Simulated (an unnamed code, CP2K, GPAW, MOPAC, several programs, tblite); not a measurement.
**Many methods on one cell: Ba2CaMoO6 (Fm-3m)**

Ba2CaMoO6 (started from an entry of an open crystallographic database), relaxed with r2SCAN in the unnamed code, was computed with several methods. Space group Fm-3m (No. 225), cubic; a = 8.391 Å in the conventional setting, 14.77 Å³ an atom. Ba is surrounded by 12 O at 2.97 Å; Ca is surrounded by 6 O at 2.28 Å; Mo is surrounded by 6 O at 1.92 Å; O is surrounded by 1 Mo at 1.92 Å and 1 Ca at 2.28 Å and 4 Ba at 2.97 Å. No spin polarisation and no zero-point or thermal motion.

```xyz
10
Lattice="0.0000 4.1953 4.1953 4.1953 0.0000 4.1953 4.1953 4.1953 0.0000" Properties=species:S:1:pos:R:3 pbc="T T T"
Ba    2.0977    2.0977    2.0977
Ba    6.2930    6.2930    6.2930
Ca    0.0000    0.0000    0.0000
Mo    4.1953    4.1953    4.1953
O     2.2755    4.1953    4.1953
O     4.1953    2.2755    4.1953
O     6.1151    4.1953    4.1953
O     4.1953    6.1151    4.1953
O     4.1953    4.1953    2.2755
O     4.1953    4.1953    6.1151
```

Gaps and times are for a single point on this cell; volume and bulk modulus come from each method's own relaxation or energy curve at fixed shape, which is too stiff where a cell has free coordinates or axes. Times are rough, from shared hosts (Arm Neoverse V2), and each method has its own mesh and cell size. A dagger marks a closed or tiny gap in a crystal that DFT finds insulating: a failure of the method or a wrong SCF state. A double dagger marks a value from a curve with shape and coordinates held. PM7 (MOPAC) and PM6 (MOPAC): levels, charges or heat of formation failed a check of plausibility, so no values are given. PM6 (MOPAC), PM7 (MOPAC), GFN2-xTB (tblite) treat a cluster of cells at its zone centre, which samples few k points: where these miss a band edge, the gap comes out too large for that reason alone. Gaps from k meshes are read at a limited set of points (mesh, symmetry points, PBE's band edges), so each method's own least gap may be somewhat smaller. xTB and the PM methods were fitted mostly to molecules, and can miss a solid's gap by electronvolts. Minimal bases can be far off for gaps. GLLB-SC's gap includes the derivative discontinuity. d marks a direct gap, i an indirect one (no mark: not told apart), a dash a value that wasn't computed or didn't pass its checks.

```csv
method,kind,gap (eV),own volume (Å³/atom),bulk modulus (GPa),atoms computed,processor time
"light PBE (260 eV, its own mesh)",light plane-wave,2.15 i,–,–,10,2.1 s
PM7 (MOPAC),semi-empirical,–,–,–,40,–
GFN2-xTB (tblite),tight binding,0.26†,–,–,40,–
PBE,semilocal,2.18 i,15.08,134‡,10,10 s
r2SCAN,semilocal,2.50 i,14.77,149‡,10,20 s
PBE/SZV (CP2K),small basis,1.39 i,–,–,10,–
PM6 (MOPAC),semi-empirical,–,–,–,40,–
PBE/DZVP (CP2K),small basis,2.10 i,15.27‡,137‡,10,–
GLLB-SC (GPAW),model potential,4.19,–,–,10,–
```

Against r2SCAN (2.50 eV) and with closed or daggered gaps left aside, the nearest gap at the points sampled is that of PBE (-0.32 eV) and the farthest that of GLLB-SC (GPAW) (+1.69 eV). r2SCAN is only a yardstick of convenience: semilocal gaps usually lie below measured ones, which GLLB-SC and hybrids aim to mend.

Volumes against r2SCAN's: PBE +2.1 %.

Runs without a result: GFN1-xTB (tblite) (single point).

Spin-orbit coupling is left out.
